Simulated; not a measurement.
**MnAu: a single-point run**

The task is a single-point run on MnAu. The structure is shown as the input types it.

Computed with an electronic-structure code (DFT, r2SCAN, all-electron LAPW, scalar-relativistic, unless a step's input says otherwise).

1 further run of the same task is left out (set aside as unsound or not needed).

### 1 Starting point

The structure is cubic, space group Pm-3m (No. 221). Conventional cell: a = 2.566 Å, b = 2.566 Å, c = 2.566 Å, α = 90.00°, β = 90.00°, γ = 90.00°. Mn (site symmetry m-3m) has 8 Au at 2.22 Å as nearest neighbours. Au (site symmetry m-3m) has 8 Mn at 2.22 Å as nearest neighbours.

As a file:

```cif
data_structure
_symmetry_space_group_name_H-M 'P 1'
_symmetry_Int_Tables_number 1
_cell_length_a 2.5662
_cell_length_b 2.5662
_cell_length_c 2.5662
_cell_angle_alpha 90.000
_cell_angle_beta 90.000
_cell_angle_gamma 90.000
_cell_volume 16.90
loop_
_atom_site_label
_atom_site_type_symbol
_atom_site_fract_x
_atom_site_fract_y
_atom_site_fract_z
_atom_site_occupancy
Mn1 Mn 0.50000 0.50000 0.50000 1
Au1 Au 0.00000 0.00000 0.00000 1
```

### 2 The run

The input, input.yaml:

```yaml
crystal:
  lattice:
    - [2.56620646, 0.0, 0.0]
    - [0.0, 2.56620646, 0.0]
    - [0.0, 0.0, 2.56620646]
  atoms:
    - { symbol: Mn, position: [0.5, 0.5, 0.5], spin: 4.0 }
    - { symbol: Au, position: [0.0, 0.0, 0.0] }
magnetization:
  spin_polarized: true
kpoints:
  mp_grid: { grid: [13, 13, 13] }
scf:
  occupations: { method: tetrahedron }
  max_iter: 75
hamiltonian:
  xc: r2scan
  pseudopotentials: { kind: all_electron, lapw: { basis_error: 0.001 } }
output:
  forces: true
  stress: true
  eigenvalues: true
```

Command:

```console
$ dft run input.yaml --threads 1 --pin off --max-ram 3072MiB --backend cpu --events-out ev --progress --plain --runs-dir out
```

**Question.** How will this run end, and is anything wrong with its input?

This run ends as converged, with warnings (band table not solved further, seeded moment not kept, stability check not made). It gives a pressure of 370 GPa, which is large; a structure far from rest gives such values too, whatever the setting.

All distances are much too short, so cores begin to overlap. The shortest distance in the input is 2.22 Å, between atoms 1 (Mn) and 2 (Au).

Remedy: restore the intended size.

Time and hardware: of two timed runs behind this (inputs of 2 atoms), the shorter needed 67 s of wall time and the longer 4.9 min, on one thread (processor not recorded). The program was a development build.
